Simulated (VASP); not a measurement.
Ti3AlC:

```
Ti Al C
1.0
     4.16994    0.00000    0.00000
     0.00000    4.16994    0.00000
     0.00000    0.00000    4.16994
Ti Al C
3 1 1
Direct
  0.00000 0.50000 0.50000
  0.50000 0.00000 0.50000
  0.50000 0.50000 0.00000
  0.00000 0.00000 0.00000
  0.50000 0.50000 0.50000
```

The cell comes from a database or a generator and needn't be the stable form of this composition.

| Quantity | Value |
| --- | --- |
| Program | VASP 6.6.1 |
| Task | relaxation of cell and atoms |
| Functional | revPBE |
| Potentials or basis | VASP PAW PBE potentials, release 64 (Ti_sv, Al, C) |
| Cutoff | 600 eV |
| k mesh | 5 × 5 × 5 |
| Occupations | fermi-dirac, width 0.05 eV |
| Spin | no spin polarisation |

At the start: pressure 3.3 GPa; volume 14.50 Å³/atom.

Q: How do energy, volume and symmetry change on relaxing?

A: Over 3 steps the energy falls by 3.2 meV/atom and the volume is 14.82 Å³/atom (+2.2 %); space group Pm-3m (No. 221, to 0.05 Å).

Step by step:
| step | energy change (eV) | largest force (eV/Å) | pressure (GPa) | volume (Å³) |
| --- | --- | --- | --- | --- |
| 1 | 0.0000 | 0.0000 | 3.30 | 72.51 |
| 2 | -0.0009 | 0.0000 | -2.95 | 75.69 |
| 3 | -0.0160 | 0.0000 | 0.00 | 74.09 |

Final structure:
```
Ti Al C
1.0
     4.20010    0.00000    0.00000
     0.00000    4.20010    0.00000
     0.00000    0.00000    4.20010
Ti Al C
3 1 1
Direct
  0.00000 0.50000 0.50000
  0.50000 0.00000 0.50000
  0.50000 0.50000 0.00000
  0.00000 0.00000 0.00000
  0.50000 0.50000 0.50000
```

Caveat: the PAW data sets were made with another functional, which shifts forces and pressure a little.

Run time: the revPBE cell relaxation behind this (5 atoms in its input) took 69 s (wall time) on one MPI rank of Intel Xeon Platinum 8488C (Sapphire Rapids). Command: `mpirun -np 1 vasp_std > vasp.out`. The host was shared with other jobs, which can slow a run.
